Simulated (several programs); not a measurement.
# LiC (Immm) from semi-empirical methods to plane-wave DFT

LiC (Immm) from a database structure, relaxed with r2SCAN in the unnamed code, was computed with several methods. Space group Immm (No. 71), orthorhombic; conventional cell a = 3.611 Å, b = 4.822 Å, c = 5.358 Å, 11.66 Å³ an atom. Around Li lie 6 C at 2.20–2.37 Å; around C lie 1 C at 1.25 Å and 6 Li at 2.20–2.37 Å. No spin polarisation and no zero-point or thermal motion.

```xyz
4
Lattice="-1.8054 2.4110 2.6789 1.8054 -2.4110 2.6789 1.8054 2.4110 -2.6789" Properties=species:S:1:pos:R:3 pbc="T T T"
Li    0.0000    2.4110    1.2791
Li    1.8054    0.0000    1.3997
C     0.0000    4.1973    0.0000
C     0.0000    0.6247    0.0000
```

Gaps and times are for a single point on this cell; volume and bulk modulus come from each method's own relaxation or energy curve at fixed shape, which is too stiff where a cell has free coordinates or axes. Times are rough, from shared hosts (AMD EPYC 7R13 Processor; Arm Neoverse N1; Arm Neoverse V2), and each method has its own mesh and cell size. A double dagger marks a value from a curve with shape and coordinates held. PM6 (MOPAC), PM7 (MOPAC), GFN1-xTB (tblite) treat a cluster of cells at its zone centre, which samples few k points: where these miss a band edge, the gap comes out too large for that reason alone. Gaps from k meshes are read at a limited set of points (mesh, symmetry points, PBE's band edges), so each method's own least gap may be somewhat smaller. xTB and the PM methods were fitted mostly to molecules, and can miss a solid's gap by electronvolts. Minimal bases can be far off for gaps. Times of the plane-wave ladder aren't listed, since it ran on unlike processors and cards. G0W0 is at finite bands, cutoff and mesh. d marks a direct gap, i an indirect one (no mark: not told apart), a dash a value that wasn't computed or didn't pass its checks.

| method | kind | gap (eV) | own volume (Å³/atom) | bulk modulus (GPa) | atoms computed | processor time |
| --- | --- | --- | --- | --- | --- | --- |
| PBEsol | semilocal | – | 11.38 | – | 4 | – |
| light PBE (260 eV and a coarse mesh) | light plane-wave | 3.27 i | – | – | 4 | 0.69 s |
| PM7 (MOPAC) | semi-empirical | 10.61 | 11.62‡ | 111‡ | cluster | – |
| PM6 (MOPAC) | semi-empirical | 10.52 | – | – | cluster | – |
| PBE | semilocal | 3.33 i | 11.76 | 80‡ | 4 | – |
| GFN1-xTB (tblite) | tight binding | 4.12 | 12.25‡ | 79‡ | cluster | – |
| LDA | semilocal | 3.21 i | 10.78 | – | 4 | – |
| r2SCAN | semilocal | 3.76 i | 11.66 | 83‡ | 4 | – |
| PBE/single zeta (GPAW) | small basis | 4.27 i | – | – | 4 | – |
| PBE/SZV (CP2K) | small basis | 3.58 i | 11.96‡ | 89‡ | 4 | – |
| PBE/DZVP (CP2K) | small basis | 3.26 i | 11.75‡ | 83‡ | 4 | – |
| LC-ωPBE | hybrid | 9.88 i | – | – | 4 | – |
| G0W0@PBE (220 eV screening cutoff) | many-body | 5.50 | – | – | 4 | – |
| G0W0@r2SCAN (300 eV screening cutoff) | many-body | 5.86 | – | – | 4 | – |
| G0W0@PBE0 (220 eV screening cutoff) | many-body | 6.47 | – | – | 4 | – |
| G0W0@HSE06 (220 eV screening cutoff) | many-body | 6.23 | – | – | 4 | – |
| Hartree-Fock | exact exchange | 10.81 i | – | – | 4 | – |
| DDH-PBE0 | hybrid | 5.88 d | – | – | 4 | – |
| PBE0 | hybrid | 5.47 d | – | – | 4 | – |
| HSE06 | hybrid | 4.73 d | 11.60 | – | 4 | – |

Against HSE06 (4.73 eV) and with closed or daggered gaps left aside, the nearest gap at the points sampled is that of PBE/single zeta (GPAW) (-0.46 eV) and the farthest that of Hartree-Fock (+6.08 eV). HSE06 is only a yardstick of convenience: for gaps this wide it usually falls short of measured ones, so a larger value can be the better one.

Volumes against r2SCAN's: PBEsol -2.4 %, PBE +0.9 %, LDA -7.6 %, HSE06 -0.6 %.

Runs without a result: GFN2-xTB (tblite) (single point).
